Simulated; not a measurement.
**Pa: checking an input**

We look at Pa: an experimental structure (space group I4/mmm), with 1 atom per cell. Source: COD entry 1537782; it may be a high-temperature, high-pressure or metastable form.

Method: DFT, PBE, PAW, plane waves, scalar-relativistic.

```yaml
crystal:
  lattice:
    - [-1.97, 1.97, 1.622]
    - [1.97, -1.97, 1.622]
    - [1.97, 1.97, -1.622]
  atoms:
    - { symbol: Pa, position: [0.0, 0.0, 0.0] }
hamiltonian:
  xc: pbe
  pseudopotentials: { kind: paw }
basis:
  ecutwfc: "420 ev/atom"
kpoints:
  mp_grid: { grid: [12, 12, 11] }
scf:
  occupations: { method: fermi_dirac, width: 0.1 }
  lower_state_search: "off"
output:
  forces: true
  stress: true
```

Spin–orbit coupling is left out, so orbital moments of the f shell are missing. A semilocal functional without U tends to delocalise d and f electrons. Spin is off, though the compound may be magnetic.

The run was started with:
```sh
dft run input.yaml --threads 2 --pin off --max-ram 5120MiB --backend cpu --events-out ev --progress --plain --runs-dir out
```

Machine: 2 threads of Arm Neoverse N1, on a shared host.

Q: Does the program run this input?

A: No, it refuses it: YAML parse error: error: line 12 column 12: unknown unit factor `ev/atom` [...]

Q: What has to change?

A: The fault: cutoff in an unknown unit. The cutoff is an energy, such as 420 eV. Without it the same cell converges in 6 iterations, with no gap on the k-mesh.
